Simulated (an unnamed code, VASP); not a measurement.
**Two plane-wave programs on TaS**

File INCAR:

```
PREC = Accurate
ENCUT = 600
EDIFF = 1E-7
ISMEAR = -1
SIGMA = 0.05
LREAL = F
LASPH = T
NELM = 60
ALGO = Fast
ISIF = 3
LWAVE = F
LCHARG = F
GGA = PE
IVDW = 12
IBRION = 2
NSW = 60
EDIFFG = -0.01
```

File KPOINTS:

```
regular mesh
0
Gamma
  9 9 8
```

Contents of POSCAR:

```
TaS
1.0
    3.2808899246      0.0000000000      0.0000000000
   -1.6404449623      2.8413340218      0.0000000000
    0.0000000000      0.0000000000      3.3327070000
Ta S
1 1
Direct
    0.6666666667      0.3333333333      0.0000000000
    0.0000000000      0.0000000000      0.5000000000
```

Contents of input.yaml:

```yaml
crystal:
  lattice:
    - [3.2808899246, 0.0, 0.0]
    - [-1.6404449623, 2.8413340218, 0.0]
    - [0.0, 0.0, 3.332707]
  atoms:
    - { symbol: Ta, position: [0.6666666667, 0.3333333333, 0.0] }
    - { symbol: S, position: [0.0, 0.0, 0.5] }
hamiltonian:
  xc: pbe
  pseudopotentials: { kind: paw }
  dispersion: d3bj
kpoints:
  mp_grid: { grid: [9, 9, 8] }
scf:
  occupations: { method: fermi_dirac, width: 0.05 }
output:
  forces: true
  stress: true
  eigenvalues: true
relax:
  f_tol: 0.01
  max_steps: 40
  cell: { stress_tol: 0.05 }
```

The cell comes from a database or a generator and needn't be the stable form of this composition.

Alike in both runs: task relaxation of cell and atoms; functional PBE; dispersion D3(BJ); k mesh 9 × 9 × 8; occupations fermi-dirac, width 0.05 eV; no spin polarisation.

|  | VASP | unnamed code |
| --- | --- | --- |
| version | VASP 6.6.1 | unnamed code |
| potentials or method | VASP PAW PBE potentials, release 64 (Ta_pv, S) | unnamed-code PAW |
| plane-wave cutoff (eV) | 600 | 420 |
| valence electrons in the cell | 17 | 19 |

VASP gave:

```
gap on the k mesh at the Fermi level, each at its own relaxed structure (eV) : none
relaxed volume (Å³/atom)                                                     : 15.04
relaxed cell length with the largest relative difference (Å)                 : 3.317
energy change over the relaxation (meV/atom)                                 : -10
```

Problem. What did the unnamed code give for the same quantities?

Solution. gap on the k mesh at the Fermi level, each at its own relaxed structure (eV): none; relaxed volume (Å³/atom): 15.03; relaxed cell length with the largest relative difference (Å): 3.315; energy change over the relaxation (meV/atom): -11.

A gap of «none» marks a metal or a gap that the smearing closes. The two sets of potentials don't hold the same shells in valence.

Caveats: pairwise dispersion overbinds metals, which lowers pressure and volume; the plane-wave basis is chosen anew once the cell has moved, so the energies of steps on either side of that aren't comparable (unnamed code). Spin-orbit coupling is left out, which matters for the levels of Ta.

Cost of the runs:

- unnamed code: 7.2 s of wall time on 2 threads of an Arm Neoverse V2, started by `dft run input.yaml --threads 2 --pin off --max-ram 5632MiB --backend cpu --events-out ev --progress --plain --runs-dir out`.

Each time is that of a single run on a host shared with other jobs, which can slow it. The unnamed code's time covers its whole relaxation, of 6 steps. The unnamed code was a development build. These times show the scale of the cost.
